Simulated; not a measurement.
# TePdSe under changes of volume

One of the cells (22.392 Å³/atom); the others are scaled copies at fixed shape and fractional positions:

```xyz
3
Lattice="3.9274 0.0000 0.0000 -1.9637 3.4013 0.0000 0.0000 0.0000 5.0289" Properties=species:S:1:pos:R:3 pbc="T T T"
Te    0.0000    0.0000    3.6739
Pd    0.0000    2.2675    0.0448
Se    1.9637    1.1338    1.3102
```

The cell comes from a database or a generator and needn't be the stable form of this composition.

- Program: an electronic-structure code
- Functional: LDA
- Potentials or basis: all-electron LAPW, scalar-relativistic
- Cutoff: 264 eV (chosen from the basis error)
- Basis error allowed: 0.002 eV/atom
- k mesh: 8 × 8 × 5
- Occupations: fermi-dirac, width 0.05 eV
- Spin: no spin polarisation

```tsv
volume (Å³/atom)	energy over the lowest point (meV/atom)	pressure (GPa)	largest force (eV/Å)
21.049	0.00	1.0	0.368
21.497	0.43	-1.3	0.167
21.945	7.06	-3.4	0.121
22.392	19.14	-5.2	0.246
22.840	36.03	-6.8	0.359
23.288	57.15	-8.2	0.466
23.736	?	?	?
```

What does the run at 23.736 Å³/atom give?

Energy over the lowest point 81.99 meV/atom; pressure -9.5 GPa; largest force 0.590 eV/Å.

Worked out: A Birch-Murnaghan fit of order 3 (a polynomial in V^(-2/3)) to the other rows has its minimum at 21.24 Å³/atom with B0 = V·E''(V) = 113 GPa and B' = 5.1 at fixed shape and positions, which overstates the stiffness. It gives 81.97 meV/atom at 23.736 Å³/atom, against the run's 81.99, and -dE/dV = -9.5 GPa, against -9.5.

Energies are extrapolated to zero smearing.

Run times: 7 timed runs behind this (LDA single point; inputs of 3 atoms) needed 47 to 49 s of wall time each (median 48 s), on 2 threads of Arm Neoverse N1. Launch command: `dft run input.yaml --threads 2 --pin off --max-ram 8192MiB --backend cpu --events-out ev --progress --plain --runs-dir out`. The hosts were shared, so the times are rough. The program was a development build.
